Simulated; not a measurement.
# SrCd2As2: the cell at several levels of theory

The task here is to estimate one member of a computed series from the others.

Program: an electronic-structure code. PAW datasets, plane waves, zero pressure. No spin polarisation and no zero-point or thermal motion.

## The cell

Space group P-3m1 (No. 164), trigonal; conventional cell a = 4.483 Å, c = 7.456 Å, 25.95 Å³ an atom. Sr has 6 As at 3.19 Å; Cd has 4 As at 2.73–2.84 Å; As has 4 Cd at 2.73–2.84 Å and 3 Sr at 3.19 Å.

The structure in full:

```
CELL_PARAMETERS angstrom
4.48297 0.00000 0.00000
-2.24148 3.88237 0.00000
0.00000 0.00000 7.45633
ATOMIC_POSITIONS crystal
Sr 0.00000 0.00000 0.00000
Cd 0.33333 0.66667 0.63182
Cd 0.66667 0.33333 0.36818
As 0.66667 0.33333 0.74914
As 0.33333 0.66667 0.25086
```

The first run:

File input.yaml:

```yaml
crystal:
  lattice:
    - [4.4829694236, 0.0, 0.0]
    - [-2.2414847118, 3.8823654053, 0.0]
    - [0.0, 0.0, 7.45633266]
  atoms:
    - { symbol: Sr, position: [0.0, 0.0, 0.0] }
    - { symbol: Cd, position: [0.33333333, 0.66666667, 0.63181685] }
    - { symbol: Cd, position: [0.66666667, 0.33333333, 0.36818315] }
    - { symbol: As, position: [0.66666667, 0.33333333, 0.74913533] }
    - { symbol: As, position: [0.33333333, 0.66666667, 0.25086467] }
kpoints:
  mp_grid: { grid: [6, 6, 4] }
hamiltonian:
  xc: pbe
scf:
  occupations: { method: fermi_dirac, width: 0.02 }
relax:
  f_tol: 0.005
  cell: {}
```

The run is started by

```bash
dft run input.yaml --threads 4 --pin off --max-ram 5529MiB --backend cpu --events-out ev --progress --plain --runs-dir out
```

Among the steps run: Relaxation with PBE; r2SCAN: cell and atoms; Relaxing with PBEsol; Relaxing with LDA.

One table of the session follows, with a row left open; its other results are not shown here.

```
 level  a (Å)  c (Å)  volume (Å³/atom)
   PBE  4.516  7.481            26.430
r2SCAN  4.478  7.448            25.867
PBEsol      ?      ?                 ?
   LDA  4.381  7.232            24.046
```

Estimate the missing values for PBEsol.

**Answer.** a (Å): 4.435; c (Å): 7.330; volume (Å³/atom): 24.975. In the column «a (Å)» it lies between LDA (4.381) and r2SCAN (4.478).

In words: From the start to the first minimum the volume moved by +1.8 %. LDA gives the smallest cell and PBE the largest; they differ by 9.9 % in volume, a mean of 3.2 % in length.

Wall-clock times with 5 atoms in the input: PBE relaxation, 8.6 s; PBEsol relaxation, 10 s; LDA relaxation, 11 s; r2SCAN relaxation, 21 s. They ran on 4 threads of Arm Neoverse V2. This isn't a like-for-like benchmark. The hosts were shared, so the times are rough. The program was a development build.
